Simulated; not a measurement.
Crystal: Mn3Si.

```
Mn Si
1.0
     0.00000    2.86100    2.86100
     2.86100    0.00000    2.86100
     2.86100    2.86100    0.00000
Mn Si
3 1
Direct
  0.75000 0.75000 0.75000
  0.25000 0.25000 0.25000
  0.50000 0.50000 0.50000
  0.00000 0.00000 0.00000
```

Below is the output of the program for this cell. Logs are shortened: lines on timing, memory, paths and dates and some standing lists are left out, and cuts for length are marked.

```text
Warning: RAYON_NUM_THREADS=4 ignored (pool sized by the plan → 4); use --threads N
Mn: projections on atomic orbitals take those of the free atom 1s2 2s2 2p6 3s2 3p6 3d5 4s2, of charge +0.00 (hamiltonian.pseudopotentials.projection_atoms)
Si: projections on atomic orbitals take those of the free atom 1s2 2s2 2p6 3s2 3p2, of charge +0.00 (hamiltonian.pseudopotentials.projection_atoms)
LAPW: plane waves up to 8.606 Å⁻¹, error target 2.0e-3 eV per atom; small_component_spin mean_spin; Si in spheres of 1.239 Å, 12 of its electrons in bands, Dirac shells []; Mn in spheres of 1.239 Å, 15 of its electrons in bands, Dirac shells [] (how accurate: hamiltonian.pseudopotentials.lapw.basis_error, Limitations)
Engine: dft, aarch64-unknown-linux-gnu
Pseudopotentials: kind: all_electron
Pseudopotential: Mn, LAPW, valence charge 15, lapw/all_electron/scalar/gaussian/Mn, Koelling and Harmon's equation, gaussian nucleus
Pseudopotential: Si, LAPW, valence charge 12, lapw/all_electron/scalar/gaussian/Si, Koelling and Harmon's equation, gaussian nucleus
Functional definition: PBEsol
  exchange = pbesol_x
  correlation = pbesol_c
Crystal: 4 atoms, lattice volume = 46.836 Å³
Basis set: ecut = 282.15277652343417 eV, 531 PW (Γ), exchange–correlation at level 2
Bands: 42, of which v1, the nominal top of the filled ones, is band 29 counted from 1 (28 counted from 0)
Symmetry: 48 space group operations
[... 73 lines left out ...]
  atom   4  Si    -0.00000000     0.00000000     0.00000000
  max |Σ_I F_I| component: 1.39e-17 eV/Å
--- Stress (GPa, compression-positive) ---
       48.384660      -0.000000      -0.000000
       -0.000000      48.384660      -0.000000
       -0.000000      -0.000000      48.384660
  P = ⅓ Tr σ = 48.3847 GPa (483.847 kbar)
--- Band table (eV; the first three rows and the last of 58) ---
  k-point 0 ↑: bands = ["-114.7607", "-71.0309", "-71.0309", "-71.0309", "-62.7751", "-61.5363", "-61.5142", "-31.7062", "-31.7062", "-31.7062", "-30.5116", "-30.5116", "-30.5116", "-30.4034", "-30.4034", "-30.4034", "6.7938", "10.6697", "10.6697", "11.5093", "11.5093", "11.5093", "11.7482", "11.7482", "11.7482", "14.3439", "14.3439", "14.7479", "14.7479", "14.7479", "15.3495", "15.3495", "21.2471", "21.7551", "21.7551", "21.7551", "23.3133", "23.3133", "23.3133", "26.5248", "26.5248", "26.5248"]
  k-point 1 ↑: bands = ["-114.7611", "-71.0309", "-71.0309", "-71.0308", "-62.7756", "-61.5359", "-61.5167", "-31.7074", "-31.7074", "-31.7055", "-30.5071", "-30.5071", "-30.5027", "-30.4117", "-30.4067", "-30.4067", "7.0021", "10.6884", "10.6884", "11.3345", "11.5645", "11.5645", "11.8444", "11.8444", "11.8826", "14.3118", "14.3118", "14.5248", "14.6243", "14.6243", "15.3072", "15.3072", "20.2389", "21.5528", "21.5528", "21.8283", "23.4300", "23.4385", "23.4385", "26.3321", "26.3321", "27.0956"]
  k-point 2 ↑: bands = ["-114.7621", "-71.0309", "-71.0309", "-71.0306", "-62.7770", "-61.5348", "-61.5222", "-31.7102", "-31.7102", "-31.7034", "-30.4949", "-30.4949", "-30.4822", "-30.4315", "-30.4158", "-30.4158", "7.5763", "10.7778", "10.7778", "11.2222", "11.5667", "11.5667", "11.7838", "12.2182", "12.2182", "14.1244", "14.1244", "14.1335", "14.4346", "14.4346", "15.1523", "15.1523", "18.3005", "21.2756", "21.2756", "21.5968", "23.2110", "23.2110", "24.5728", "26.7625", "26.7625", "27.6339"]
  k-point 28 ↓: bands = ["-114.8040", "-71.0905", "-71.0905", "-71.0903", "-58.2891", "-57.6082", "-57.6082", "-27.3819", "-27.3407", "-27.3407", "-26.7002", "-26.6166", "-26.5913", "-26.5913", "-26.5670", "-26.5651", "10.2281", "13.5023", "13.5023", "14.4419", "17.8944", "18.4717", "18.4717", "20.1747", "20.4182", "20.9078", "20.9078", "22.2672", "22.2672", "22.3438", "22.3608", "22.4423", "22.7522", "22.7522", "24.4175", "26.3621", "27.6866", "27.6866", "27.6903", "30.9167", "31.3453", "31.3453"]
Occupation matrices written to <dir>
--- Occupation matrices: 3 shells (run DFT+U table (ortho-atomic); ε = 1.67e-3) ---
  Mn0 d_3D: site group Td (-43m)
  Mn0 d_3D up     Tr n = 4.8069  λ = 0.950 0.950 0.950 0.979 0.979  [3× xz 0.33 (T2g 1.00) T2(1.00) | 2× z2 0.50 (Eg 1.00) E(1.00)]
  Mn0 d_3D dn     Tr n = 1.0506  λ = 0.105 0.105 0.105 0.368 0.368  [3× xz 0.33 (T2g 1.00) T2(1.00) | 2× z2 0.50 (Eg 1.00) E(1.00)]
  Mn1 d_3D: site group Td (-43m)
  Mn1 d_3D up     Tr n = 4.8069  λ = 0.950 0.950 0.950 0.979 0.979  [3× xz 0.33 (T2g 1.00) T2(1.00) | 2× z2 0.50 (Eg 1.00) E(1.00)]
  Mn1 d_3D dn     Tr n = 1.0506  λ = 0.105 0.105 0.105 0.368 0.368  [3× xz 0.33 (T2g 1.00) T2(1.00) | 2× z2 0.50 (Eg 1.00) E(1.00)]
  Mn2 d_3D: site group Oh (m-3m)
  Mn2 d_3D up     Tr n = 4.9164  λ = 0.981 0.981 0.981 0.986 0.986  [3× xz 0.33 (T2g 1.00) T2g(1.00) | 2× z2 0.50 (Eg 1.00) Eg(1.00)]
  Mn2 d_3D dn     Tr n = 0.6059  λ = 0.114 0.114 0.114 0.132 0.132  [3× xz 0.33 (T2g 1.00) T2g(1.00) | 2× z2 0.50 (Eg 1.00) Eg(1.00)]
  Tr n, λ and their labels are of the run-group-symmetrised matrices; stabiliser: 48 of 96 elements of G0×{1,Θ} (closed), max defect 2.4e-15 at τ = 3.6e-4
```

Question: What input gives this log?

Answer: Density of states with PBEsol+U, collinear spin, ferromagnetic start. The files as run (others can give the same):

input.yaml
```yaml
crystal:
  lattice:
    - [0.0, 2.861, 2.861]
    - [2.861, 0.0, 2.861]
    - [2.861, 2.861, 0.0]
  atoms:
    - { symbol: Mn, position: [0.75, 0.75, 0.75], spin: 4.0 }
    - { symbol: Mn, position: [0.25, 0.25, 0.25], spin: 4.0 }
    - { symbol: Mn, position: [0.5, 0.5, 0.5], spin: 4.0 }
    - { symbol: Si, position: [0.0, 0.0, 0.0] }
kpoints:
  mp_grid: { grid: [8, 8, 8] }
scf:
  occupations: { method: fermi_dirac, width: 0.05 }
hamiltonian:
  xc: pbesol
  pseudopotentials: { kind: all_electron, lapw: { basis_error: 0.002 } }
  hubbard:
    sites: [{ species: Mn, l: d, u_eff: 6 }]
    double_counting: fll
    projectors: ortho-atomic
magnetization:
  spin_polarized: true
output:
  forces: true
  stress: true
  eigenvalues: true
  dos: { projected: false, de: 0.1, e_range: [-20, 6] }
  hubbard: {}
```

Potentials or basis: all-electron LAPW, scalar-relativistic.
Command:
```bash
$ dft run input.yaml --threads 4 --pin off --max-ram 12288MiB --backend cpu --events-out ev --progress --plain --runs-dir out
```

Caveat: the magnetic state may not be the lowest; the magnetic or orbital state may not be the lowest; the pressure on the cell as given is tens of GPa; the U is typed as a test and isn't derived for this compound.

Timing: the run behind this (4 atoms in its input) needed 25 s of wall time on 4 threads of Arm Neoverse V2, with a peak memory of 0.68 GiB. The host was shared, and the program was a development build.
